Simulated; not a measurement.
# TiNi (Pm-3m): notebook

Aim: see how the results for TiNi move with the level of theory and the settings. Levels: BLYP, PBEsol+D4. Tasks: relaxation of cell and atoms.

All numbers are computed with an electronic-structure code; they aren't measurements. Logs are shortened: lines on timing, memory, paths and dates and some standing lists are left out, and cuts for length are marked.

**1. The structure**

Symmetry: Pm-3m, No. 221, cubic system. The conventional cell has a = 2.988 Å, b = 2.988 Å, c = 2.988 Å, α = 90.00°, β = 90.00°, γ = 90.00°. Around Ni (site symmetry m-3m) lie 8 Ti at 2.59 Å. Around Ti (site symmetry m-3m) lie 8 Ni at 2.59 Å.

The cell comes from a database or a generator and needn't be the stable form of this composition.

**2. Relaxation of cell and atoms, BLYP, collinear spin, ferromagnetic start**

File input.yaml:

```yaml
crystal:
  lattice:
    - [2.98806613, 0.0, 0.0]
    - [0.0, 2.98806613, 0.0]
    - [0.0, 0.0, 2.98806613]
  atoms:
    - { symbol: Ni, position: [0.0, 0.0, 0.0], spin: 1.0 }
    - { symbol: Ti, position: [0.5, 0.5, 0.5], spin: 1.0 }
kpoints:
  mp_grid: { grid: [9, 9, 9] }
scf:
  occupations: { method: fermi_dirac, width: 0.05 }
hamiltonian:
  xc: blyp
  pseudopotentials: { kind: all_electron, lapw: { basis_error: 0.001 } }
magnetization:
  spin_polarized: true
output:
  forces: true
  stress: true
relax:
  f_tol: 0.01
  max_steps: 60
  cell: {}
```

Potentials or basis: all-electron LAPW, scalar-relativistic.

Run with:

```
$ dft run input.yaml --threads 2 --pin off --max-ram 6144MiB --backend cpu --events-out ev --progress --plain --runs-dir out
```

The program printed:

```text
Warning: RAYON_NUM_THREADS=2 ignored (pool sized by the plan → 2); use --threads N
The last accepted step is kept in <dir> (removed where the run ends without a failure and the disk answers)
LAPW: plane waves up to 8.818 Å⁻¹, error target 1.0e-3 eV per atom; small_component_spin mean_spin; Ti in spheres of 1.241 Å, 18 of its electrons in bands, Dirac shells []; Ni in spheres of 1.269 Å, 18 of its electrons in bands, Dirac shells [] (how accurate: hamiltonian.pseudopotentials.lapw.basis_error, Limitations)
Engine: dft, aarch64-unknown-linux-gnu
Pseudopotentials: kind: all_electron
Pseudopotential: Ni, LAPW, valence charge 18, lapw/all_electron/scalar/gaussian/Ni, Koelling and Harmon's equation, gaussian nucleus
Pseudopotential: Ti, LAPW, valence charge 18, lapw/all_electron/scalar/gaussian/Ti, Koelling and Harmon's equation, gaussian nucleus
Functional definition: BLYP
  parameter beta = 0.0042
  parameter a = 0.04918
  parameter b = 0.132
  parameter c = 0.2533
  parameter d = 0.349
  exchange = b88_x(beta = beta)
  correlation = lyp_c(a = a, b = b, c = c, d = d)
Crystal: 2 atoms, lattice volume = 26.679 Å³
Basis set: ecut = 296.2812815773238 eV, 305 PW (Γ), exchange–correlation at level 2
Bands: 23, of which v1, the nominal top of the filled ones, is band 18 counted from 1 (17 counted from 0)
Symmetry: 48 space group operations
Space group: Pm-3m (ITA 221), of the structure as read, at distance tolerance 3.0e-5 Å
Magnetic group: BNS 221.92 (UNI 1594), of the structure as read, at distance tolerance 3.0e-5 Å
k-points: 35 of 729
Non-local potential: Ni, projectors of the file, none
Non-local potential: Ti, projectors of the file, none
Initial density: superposition of atomic densities (chi_scale 0.1, normalization cell)
Starting moments: Σ|m| = 2 μB on 2 of 2 sites
Initial wavefunctions: plane waves of lowest kinetic energy (no species holds an atomic orbital)
Functional: x = b88, c = lyp
iter 1 solved again at ethr=2.10e-3 eV; its pass at ethr=1.00e-1 eV (dr2=7.57e-1 eV) is discarded
SCF iter   1: F=—  HF=-64631.323061 eV  |F-HF|=—  |Δ(HF+E_count)|=         —  Δρ=3.01e-2 (↑2.71e-2 ↓3.01e-2)  dr2=7.59e-1  dr2_m=1.03e-1  M=1.084 μB ∫|m|=1.086 μB  β_m=0.30  ethr=2.10e-3  ⟨swp⟩=2.0  Hψ=10513  notcnv=0
Mixer restart at iter 1: flushing history
preconditioner: auto → none  [metal: Δε(μ)=0.011 eV  Ē_g=5.140 eV  σ=0.050 eV  W_gap=0.06  n_scr=6 (ndim 8)  ℏωp=26.9 eV  f_vac=0.000  D(μ)=3.05/eV (n_scr^D=32)  sad-step TF]
SCF iter   2: F=—  HF=-64631.528614 eV  |F-HF|=—  |Δ(HF+E_count)|=   2.06e-1  Δρ=1.80e-2 (↑1.65e-2 ↓1.80e-2)  dr2=1.59e-1  dr2_m=5.28e-2  M=1.067 μB ∫|m|=1.072 μB  β_m=0.42  ethr=2.10e-3  ⟨swp⟩=2.0  Hψ=4831  notcnv=0
[... 48 lines left out ...]
the starting moments were not kept: the SCF closed with an absolute magnetisation of 5.6e-7 μB, where they sum to 2 μB in size (2 sites). That is at most 0.1 of that sum. Measured as dr2_m measures the in/out step, that magnetisation stands 3.3e-14 eV from none, at or under the dr2_threshold of 1.0e-7 eV: it is no larger than a step whose dr2_m would equal this threshold.
SCF 3 converged in 6 iterations: F = -64631.775868 eV  dr2 = 1.41e-8
relax step   3: F+E_penalty+E_count = -64631.77586827 eV  Δ(F+E_penalty+E_count) = -1.211e-4 eV  max|allowed force component| = 4.602e-31 eV/Å  Δτ_max = 0.0000 Å  P = +0.041 GPa  Ω = 28.227 Å³  (6 SCF iters, accepted)
iter 1 solved again at ethr=1.00e-12 eV; its pass at ethr=1.00e-1 eV (dr2=2.73e-10 eV) is discarded
SCF iter   1: F=—  HF=-64631.775868 eV  |F-HF|=—  |Δ(HF+E_count)|=         —  Δρ=3.73e-7 (↑3.73e-7 ↓3.71e-7)  dr2=2.73e-10  dr2_m=2.35e-15  M=0.000 μB ∫|m|=0.000 μB  β_m=0.65  ethr=5.73e-12 (applied; sched 1.00e-12)  ⟨swp⟩=3.9  Hψ=7901  notcnv=0
SCF iter   2: F=—  HF=-64631.775868 eV  |F-HF|=—  |Δ(HF+E_count)|=   4.59e-9  Δρ=7.87e-8 (↑7.87e-8 ↓7.76e-8)  dr2=7.38e-12  dr2_m=1.72e-15  M=0.000 μB ∫|m|=0.000 μB  β_m=0.40  ethr=6.67e-12 (applied; sched 1.00e-12)  ⟨swp⟩=3.0  Hψ=4852  notcnv=0
SCF iter   3: F=-64631.775868 eV  HF=-64631.775868 eV  |F-HF|=5.59e-9  |Δ(HF+E_count)|=  9.60e-10  Δρ=9.95e-7 (↑9.95e-7 ↓9.95e-7)  dr2=2.05e-9  dr2_m=6.56e-16  M=0.000 μB ∫|m|=0.000 μB  ethr=6.39e-12 (applied; sched 1.00e-12)  ⟨swp⟩=2.0  Hψ=4750  notcnv=0
the starting moments were not kept: the SCF closed with an absolute magnetisation of 4.5e-7 μB, where they sum to 2 μB in size (2 sites). That is at most 0.1 of that sum. Measured as dr2_m measures the in/out step, that magnetisation stands 2.2e-14 eV from none, at or under the dr2_threshold of 1.0e-7 eV: it is no larger than a step whose dr2_m would equal this threshold.
SCF 4 converged in 3 iterations: F = -64631.775868 eV  dr2 = 2.05e-9
relax step   4: F+E_penalty+E_count = -64631.77586834 eV  Δ(F+E_penalty+E_count) = -7.154e-8 eV  max|allowed force component| = 1.282e-30 eV/Å  Δτ_max = 0.0000 Å  P = +0.040 GPa  Ω = 28.227 Å³  stress off target by 4.04e-2 GPa  SCF on the basis re-selected at this cell (its energy is not comparable with the rows above)  (3 SCF iters)
basis re-selected at this cell: Δ(F+E_penalty+E_count) = -7.154e-8 eV, ΔP = -0.000 GPa vs the last step (what re-selecting the basis moved, after the strain that the cell walked since its last selection, with what the two solves' SCF thresholds leave and, on support functions, any second-order correction that the steps lacked; it is no measure of the basis error at this ecutwfc). This SCF's stress stands 4.04e-2 GPa from its target on what of the cell is left free (relax.cell.stress_tol is 5.00e-2 GPa) and its largest allowed force component is 1.28e-30 eV/Å (relax.f_tol is 1.00e-2 eV/Å): within both
SCF converged after 3 iterations
Magnetization: 0.0000 μB (18.0000 up, 18.0000 down)
Absolute magnetization: 0.0000 μB (∫|ρ↑−ρ↓|)
Spin contamination: 0.0000 ħ² per cell (⟨S²⟩ above its minimum at these occupations)
Per-site moments (μB) at R_I (Å): [(1.7886667080802e-7, 1.2932699307594642), (2.264598961687625e-7, 1.2644693979002566)]
Free energy (F): -64631.775868 eV
Harris-Foulkes:  -64631.775868 eV  (|F-HF|=5.59e-9)
Internal energy: -64631.745600 eV  (E = F + TS)
E sigma→0 (E₀):  -64631.760734 eV
Entropy (-TS):   -0.030269 eV (-15.134 meV/atom)
Fermi energy:    16.186422 eV
--- Per-component energies (eV) ---
  E_band       = -2989.430825
  E_kinetic    = 65524.627960
  E_xc         = -2894.052964
  E_electrostatic = -127262.320596  (all electrons and nuclei)
  E_smearing   = -0.030269  (= −TS)
  E_closure    = 0.000000  (closes the sum)
  E_atoms      = -64619.204360  (free atoms, spherical and without spin; not in F)
  Σ components = -64631.775868   (vs F -64631.775868, Δ=0.00e0)
  Basis errors (estimates in eV, not in F): energy 2.2e-4 per atom: plane waves 1.9e-4 (1.1e-4 summed), levels above the bands 2.1e-27, relativity 1.6e-7, radial functions 2.8e-5, core shells 8.9e-8; eigenvalues (radial functions only) 8.0e-7; not estimated: angular momenta, meshes, grids; target (lapw.basis_error) 1.0e-3; muffin-tin radii Ti 1.264 Å, Ni 1.293 Å
--- Forces (eV/Å), atoms counted from 1 ---
  atom   1  Ni     0.00000000    -0.00000000    -0.00000000
  atom   2  Ti    -0.00000000    -0.00000000     0.00000000
  max |Σ_I F_I| component: 2.43e-30 eV/Å
--- Stress (GPa, compression-positive) ---
        0.040449       0.000000      -0.000000
        0.000000       0.040449       0.000000
       -0.000000       0.000000       0.040449
  P = ⅓ Tr σ = 0.0404 GPa (0.404 kbar)
--- Relaxed structure (3 steps of the walk, 3 accepted, 1 SCFs on fresh bases) ---
  F+E_penalty+E_count = -64631.77586834 eV   max|allowed force component| = 1.282e-30 eV/Å   (the final SCF, on the basis selected at the relaxed cell)
  cell:  # Å, volume = 28.2268 Å³
    - [3.0447660039655644, 2.4074124304840444e-34, 4.172848212839011e-34]
    - [2.728400754548584e-34, 3.0447660039655644, 1.6049416203226965e-35]
    - [3.851859888774472e-34, 1.6049416203226965e-35, 3.0447660039655644]
  atoms:
    - { symbol: Ni, position: [8.056757533958055e-36, 2.0141893834893467e-36, -8.056757533957443e-36] }
    - { symbol: Ti, position: [0.5, 0.5, 0.5] }
```

Wall time 54 s (2 threads of Arm Neoverse N1, shared host); peak memory 0.43 GiB.

What came out:

```
Free energy                            : -64631.7759 eV
Relaxed volume                         : 14.11 Å³/atom
Relaxed cell                           : a = 3.045 Å, b = 3.045 Å, c = 3.045 Å, α = 90.00°, β = 90.00°, γ = 90.00°
Space group after relaxing (to 0.05 Å) : Pm-3m (No. 221)
Energy gained by relaxing              : 21.4 meV/atom
Ionic steps                            : 4
Pressure after relaxing                : 0.0 GPa
Net moment                             : 0.00 μB per cell
Absolute moment                        : 0.00 μB per cell
```

Step by step:
```tsv
step	energy change (eV)	largest force (eV/Å)	volume (Å³)
1	0.0000	0.0000	26.68
2	-0.0427	0.0000	28.15
3	-0.0428	0.0000	28.23
4	-0.0428	0.0000	28.23
```

Final structure:
```
CELL_PARAMETERS angstrom
3.04477 0.00000 0.00000
0.00000 3.04477 0.00000
0.00000 0.00000 3.04477
ATOMIC_POSITIONS crystal
Ni 0.00000 0.00000 0.00000
Ti 0.50000 0.50000 0.50000
```

Caveat: the starting moments weren't kept.

**3. Relaxation of cell and atoms, PBEsol+D4, collinear spin, ferromagnetic start**

Edit input.yaml of step 2 so:

```diff
@@ -13,3 +13,4 @@
 hamiltonian:
-  xc: blyp
+  xc: pbesol
+  dispersion: d4
   pseudopotentials: { kind: all_electron, lapw: { basis_error: 0.001 } }
@@ -21,3 +22,3 @@
 relax:
-  f_tol: 0.01
+  f_tol: 0.02
   max_steps: 60
```

Potentials or basis: all-electron LAPW, scalar-relativistic.

Run with:

```
$ dft run input.yaml --threads 2 --pin off --max-ram 6144MiB --backend cpu --events-out ev --progress --plain --runs-dir out
```

The program printed:

```text
Warning: RAYON_NUM_THREADS=2 ignored (pool sized by the plan → 2); use --threads N
[... 1 set-up line as earlier in the session ...]
LAPW: plane waves up to 8.834 Å⁻¹, error target 1.0e-3 eV per atom; small_component_spin mean_spin; Ti in spheres of 1.243 Å, 18 of its electrons in bands, Dirac shells []; Ni in spheres of 1.267 Å, 18 of its electrons in bands, Dirac shells [] (how accurate: hamiltonian.pseudopotentials.lapw.basis_error, Limitations)
[... 4 set-up lines as earlier in the session ...]
Functional definition: PBEsol
  exchange = pbesol_x
  correlation = pbesol_c
Crystal: 2 atoms, lattice volume = 26.679 Å³
Basis set: ecut = 297.32267281680856 eV, 305 PW (Γ), exchange–correlation at level 2
Bands: 23, of which v1, the nominal top of the filled ones, is band 18 counted from 1 (17 counted from 0)
[... 2 set-up lines as earlier in the session ...]
Magnetic group: BNS 221.92 (UNI 1594), of the structure as read, at distance tolerance 3.0e-5 Å
k-points: 35 of 729
[... 3 set-up lines as earlier in the session ...]
Starting moments: Σ|m| = 2 μB on 2 of 2 sites
[... 1 set-up line as earlier in the session ...]
Functional: x = pbesol(κ = 0.804, μ = 0.12345679012345678), c = pbesol(β = 0.046)
iter 1 solved again at ethr=1.98e-3 eV; its pass at ethr=1.00e-1 eV (dr2=7.14e-1 eV) is discarded
SCF iter   1: F=—  HF=-64556.441250 eV  |F-HF|=—  |Δ(HF+E_count)|=         —  Δρ=2.89e-2 (↑2.89e-2 ↓2.77e-2)  dr2=7.14e-1  dr2_m=9.89e-2  M=1.108 μB ∫|m|=1.109 μB  β_m=0.30  ethr=1.98e-3  ⟨swp⟩=2.0  Hψ=10513  notcnv=0
[... 66 lines left out ...]
Per-site moments (μB) at R_I (Å): [(5.266298686024129e-8, 1.2544217641880713), (5.881314102396118e-8, 1.2305672807902348)]
Free energy (F): -64556.809807 eV
Harris-Foulkes:  -64556.809807 eV  (|F-HF|=6.98e-9)
Internal energy: -64556.781511 eV  (E = F + TS)
E sigma→0 (E₀):  -64556.795659 eV
Entropy (-TS):   -0.028297 eV (-14.148 meV/atom)
Fermi energy:    17.290274 eV
--- Per-component energies (eV) ---
  E_band       = -2947.054669
  E_kinetic    = 65436.035918
  E_xc         = -2817.618138
  E_electrostatic = -127174.822906  (all electrons and nuclei)
  E_disp       = -0.376383  (pairwise vdW)
  E_smearing   = -0.028297  (= −TS)
  E_closure    = 0.000000  (closes the sum)
  E_atoms      = -64540.700442  (free atoms, spherical and without spin; not in F)
  Σ components = -64556.809807   (vs F -64556.809807, Δ=0.00e0)
  Basis errors (estimates in eV, not in F): energy 2.1e-4 per atom: plane waves 1.9e-4 (1.0e-4 summed), levels above the bands 3.1e-31, relativity 1.3e-8, radial functions 2.1e-5, core shells 2.0e-7; eigenvalues (radial functions only) 8.1e-7; not estimated: angular momenta, meshes, grids; target (lapw.basis_error) 1.0e-3; muffin-tin radii Ti 1.231 Å, Ni 1.254 Å
--- Forces (eV/Å), atoms counted from 1 ---
  atom   1  Ni     0.00000000     0.00000000     0.00000000
  atom   2  Ti     0.00000000     0.00000000    -0.00000000
  max |Σ_I F_I| component: 1.12e-30 eV/Å
--- Stress (GPa, compression-positive) ---
        0.004220      -0.000000      -0.000000
       -0.000000       0.004220      -0.000000
       -0.000000      -0.000000       0.004220
  P = ⅓ Tr σ = 0.0042 GPa (0.042 kbar)
--- Relaxed structure (3 steps of the walk, 3 accepted, 1 SCFs on fresh bases) ---
  F+E_penalty+E_count = -64556.80980729 eV   max|allowed force component| = 3.616e-31 eV/Å   (the final SCF, on the basis selected at the relaxed cell)
  cell:  # Å, volume = 25.8861 Å³
    - [2.9581631245986144, 1.2037062152420224e-34, 3.209883240645393e-35]
    - [1.5246945393065619e-34, 2.9581631245986144, 0.0]
    - [3.209883240645393e-35, 0.0, 2.9581631245986144]
  atoms:
    - { symbol: Ni, position: [-8.593874702887892e-35, 3.524831421106396e-35, -8.056757533957406e-36] }
    - { symbol: Ti, position: [0.5, 0.5, 0.5] }
```

Wall time 54 s (2 threads of Arm Neoverse N1, shared host); peak memory 0.43 GiB.

Results:

```
Free energy                            : -64556.8098 eV
Relaxed volume                         : 12.94 Å³/atom
Relaxed cell                           : a = 2.958 Å, b = 2.958 Å, c = 2.958 Å, α = 90.00°, β = 90.00°, γ = 90.00°
Space group after relaxing (to 0.05 Å) : Pm-3m (No. 221)
Energy gained by relaxing              : 6.4 meV/atom
Ionic steps                            : 4
Pressure after relaxing                : 0.0 GPa
Net moment                             : 0.00 μB per cell
Absolute moment                        : 0.00 μB per cell
```

Step by step:
| step | energy change (eV) | largest force (eV/Å) | volume (Å³) |
| --- | --- | --- | --- |
| 1 | 0.0000 | 0.0000 | 26.68 |
| 2 | -0.0129 | 0.0000 | 25.90 |
| 3 | -0.0129 | 0.0000 | 25.89 |
| 4 | -0.0129 | 0.0000 | 25.89 |

Final structure:
```yaml
crystal:
  lattice:
    - [2.95816, 0.00000, 0.00000]
    - [0.00000, 2.95816, 0.00000]
    - [0.00000, 0.00000, 2.95816]
  atoms:
    - { symbol: Ni, position: [0.00000, 0.00000, 0.00000] }
    - { symbol: Ti, position: [0.50000, 0.50000, 0.50000] }
```

Caveat: the starting moments weren't kept.
